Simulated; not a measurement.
Tetragonal deformation path in TaRu

Computed with an electronic-structure code, DFT PBEsol, scalar-relativistic, plane waves, PAW. The runs took a 420 eV cutoff, a Γ-centred 22×22×20 mesh and Gaussian smearing (0.15 eV). Spin–orbit coupling is left out, which can shift energies with elements as heavy as these. No spin polarisation. Energies are free energies at this smearing, counted from the undisturbed cell; pressure is positive in compression.

Zero of the scan (relaxed at this level; with this scan's settings it stands at 0.1 GPa; it needn't be the usual structure):

```
Ta Ru
1.0
     3.02346    0.00000    0.00000
     0.00000    3.02346    0.00000
     0.00000    0.00000    3.38723
Ta Ru
1 1
Direct
  0.50000 0.50000 0.50000
  0.00000 0.00000 0.00000
```

At fixed volume and fractional coordinates, lengths along (0.000, 0.000, 1.000) are scaled against those across it; ρ is that ratio over its starting value. The cell is metallic on the mesh throughout. At ρ = 0.893 the cell becomes cubic (Pm-3m), and there the slope of the energy vanishes by symmetry.

| ρ | ΔE (meV/atom) |
| --- | --- |
| 0.850 | 25.0 |
| 0.920 | 25.6 |
| 1.000 | 0.0 |
| 1.200 | 139.1 |

Q: Predict the pressure (GPa) at each point.

A:
| ρ | pressure (GPa) |
| --- | --- |
| 0.850 | 0.0 |
| 0.920 | -0.1 |
| 1.000 | 0.1 |
| 1.200 | 0.0 |

Cost: 4 runs of about 4 core-minutes in all, on Intel Xeon Processor @ 2.50GHz (Skylake/Cascade Lake) (shared hosts).